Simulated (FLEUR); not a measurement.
## CdCl2 under changes of volume

One of the cells (24.903 Å³/atom); the others are scaled copies at fixed shape and fractional positions:

```
CELL_PARAMETERS angstrom
1.92500 1.11140 5.82000
-1.92500 1.11140 5.82000
0.00000 -2.22280 5.82000
ATOMIC_POSITIONS crystal
Cd 0.00000 0.00000 0.00000
Cl 0.75000 0.75000 0.75000
Cl 0.25000 0.25000 0.25000
```

| Item | Value |
| --- | --- |
| Program | FLEUR MaX-R8.1 (later development tree) |
| Functional | PBEsol |
| Potentials or basis | all-electron |
| Basis | FLAPW |
| Kmax | 5.08 1/bohr |
| k mesh | 8 × 8 × 8 |
| Occupations | fermi-dirac, width 0.05 eV |
| Spin | no spin polarisation |

| volume (Å³/atom) | energy over the lowest point (meV/atom) | gap on the mesh (eV) |
| --- | --- | --- |
| 23.409 | 4.82 | 3.50 |
| 23.907 | 0.58 | 3.42 |
| 24.405 | 0.00 | 3.34 |
| 24.903 | 2.66 | 3.27 |
| 25.401 | 8.19 | 3.20 |
| 25.899 | 16.27 | 3.13 |
| 26.397 | ? | ? |

**Question.** What does the run at 26.397 Å³/atom give?

**Answer.** Energy over the lowest point 26.61 meV/atom; gap on the mesh 3.07 eV.

Worked out: A Birch-Murnaghan fit of order 3 (a polynomial in V^(-2/3)) to the other rows has its minimum at 24.24 Å³/atom with B0 = V·E''(V) = 53 GPa and B' = 4.9 at fixed shape and positions, which overstates the stiffness. It gives 26.60 meV/atom at 26.397 Å³/atom, against the run's 26.61. 

Energies are extrapolated to zero smearing.

A mesh can miss the band edges. Spin-orbit coupling on Cd is left out.

Time and hardware: 7 timed runs behind this (PBEsol equation of state; inputs of 3 atoms) took 3.5 to 4.2 min of wall time each (median 4 min), on 4 MPI ranks of Arm Neoverse V1. Launch command: `inpgen -f crystal.txt -profile fastHighL; mpirun -n 4 fleur_MPI -pe_per_kpt 1`. The hosts were shared with other jobs.
